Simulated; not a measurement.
A sound run on FeSb (P63/mmc), volume scaled by 1.12, no spin polarisation (DFT, LDA, PAW with the program's default frozen-core files, scalar-relativistic):

```yaml
crystal:
  lattice:
    - [4.2163052107, 0.0, 0.0]
    - [-2.1081526054, 3.6514274226, 0.0]
    - [0.0, 0.0, 5.3274989485]
  atoms:
    - { symbol: Fe, position: [0.0, 0.0, 0.0] }
    - { symbol: Fe, position: [0.0, 0.0, 0.5] }
    - { symbol: Sb, position: [0.3333333333, 0.6666666667, 0.25] }
    - { symbol: Sb, position: [0.6666666667, 0.3333333333, 0.75] }
kpoints:
  mp_grid: { grid: [8, 8, 6] }
scf:
  occupations: { method: fermi_dirac, width: 0.1 }
  lower_state_search: "off"
hamiltonian:
  xc: lda
  pseudopotentials: { kind: paw }
output:
  forces: true
  stress: true
  eigenvalues: true
```

It converged in 8 iterations. The run has no spin polarisation. Pressure -22.31 GPa.

A copy of this input with one fault was run (output keys and an iteration cap apart), and the program printed:

```
Error: YAML parse error: error: line 25 column 19: expected string scalar
  --> <input>:25:19
   |
23 |   eigenvalues: true
24 | magnetization:
25 |   spin_polarized: [1, 2]
   |                   ^ expected string scalar
```

What kind of fault is it?

It is a value of the wrong type:
```diff
+  max_iter: 50
+magnetization:
+  spin_polarized: [1, 2]
```
